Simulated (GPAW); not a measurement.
Here is a GPAW 26.7.0 calculation.

Contents of run.py:

```python
from ase.dft.bandgap import bandgap
from ase.io import read, write
from ase.units import GPa
from gpaw import GPAW, PW

atoms = read('POSCAR')

calc = GPAW(mode=PW(1200),
            xc='PBE',
            kpts={'size': (6, 6, 3), 'gamma': True},
            occupations={'name': 'fermi-dirac', 'width': 0.05},
            nbands=24,
            convergence={'density': 1e-05, 'energy': 1e-05},
            maxiter=75,
            txt='gpaw.txt')
atoms.calc = calc
energy = atoms.get_potential_energy()
forces = atoms.get_forces()
stress = atoms.get_stress()
calc.write('gs.gpw')
write('result.traj', atoms)
print(f'Energy: {energy:.6f} eV')
print('Forces (eV/A):')
print(forces.round(4))
print('Stress (GPa):', (stress / GPa).round(3))
print('Fermi level:', round(calc.get_fermi_level(), 4), 'eV')
print(f'Gap: {bandgap(calc)[0]:.4f} eV, direct: {bandgap(calc, direct=True)[0]:.4f} eV')
```

Contents of POSCAR:

```
TiSe2
1.0
    3.5360000000      0.0000000000      0.0000000000
   -1.7680000000      3.0622658278      0.0000000000
    0.0000000000      0.0000000000      6.0040000000
Se Ti
2 1
Direct
    0.6666666667      0.3333333333      0.7448000000
    0.3333333333      0.6666666667      0.2552000000
    0.0000000000      0.0000000000      0.0000000000
```

Potentials or basis: GPAW PAW data sets (gpaw-data 1.2.1), pw.

Command:

```console
$ OMP_NUM_THREADS=1 python run.py
```

**Question.** Estimate the pressure.

**Answer.** 1.7 GPa.

**Question.** Predict the largest force.

**Answer.** 0.125 eV/Å.

**Question.** What does it give for the band gap on the k mesh?

**Answer.** None (metal or under the smearing width).

Stress tensor (GPa, compression positive):
```
1.12 0.00 0.00
0.00 1.12 0.00
0.00 0.00 2.86
```

Caveat: this functional lacks dispersion, which binds the layers, so the pressure and a relaxed spacing across them are unreliable.

Time and hardware: the PBE single point behind this (3 atoms in its input) took 40 s of wall time on one thread of Arm Neoverse V2. The host was shared with other jobs.
